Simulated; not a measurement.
The system is HgS.

```xyz
2
Lattice="0.0000 2.7908 2.7908 2.7908 0.0000 2.7908 2.7908 2.7908 0.0000" Properties=species:S:1:pos:R:3 pbc="T T T"
Hg    0.0000    0.0000    0.0000
S     2.7908    2.7908    2.7908
```

Measurements of this composition are mostly on another form, of space group No. 152.

Base run:

| Property | Result |
| --- | --- |
| Program | unnamed code |
| Functional | RPBE |
| Potentials or basis | built-in PAW |
| Cutoff | 420 eV (not typed: the program's choice for these potentials) |
| k mesh | 8 × 8 × 8 |
| Occupations | fermi-dirac, width 0.05 eV |
| Spin | no spin polarisation |

Its results: band gap on the k mesh none (metal or under the smearing width); pressure 1.9 GPa.

Q: After a change of settings the same cell gave: band gap on the k mesh none (metal or under the smearing width); pressure 1.2 GPa. Which change was it?
A. functional from RPBE to LDA
B. functional from RPBE to revPBE
C. functional from RPBE to PBEsol

A: B.

Caveats: spin-orbit coupling is left out, which moves the levels of the heavy elements; the PAW data sets come from PBE, with cores solved anew for the run's functional, which leaves a small shift of forces and pressure.

Runs at the PBE level aren't shown here.

Wall-clock times with 2 atoms in the input: revPBE band structure, 1.9 s; RPBE band structure, 2 s; PBEsol band structure, 2 s; LDA band structure, 2.4 s. They ran on 2 threads of AMD EPYC 7R43 (Zen 3). This isn't a like-for-like benchmark. The hosts were shared, so the times are rough. The program was a development build.
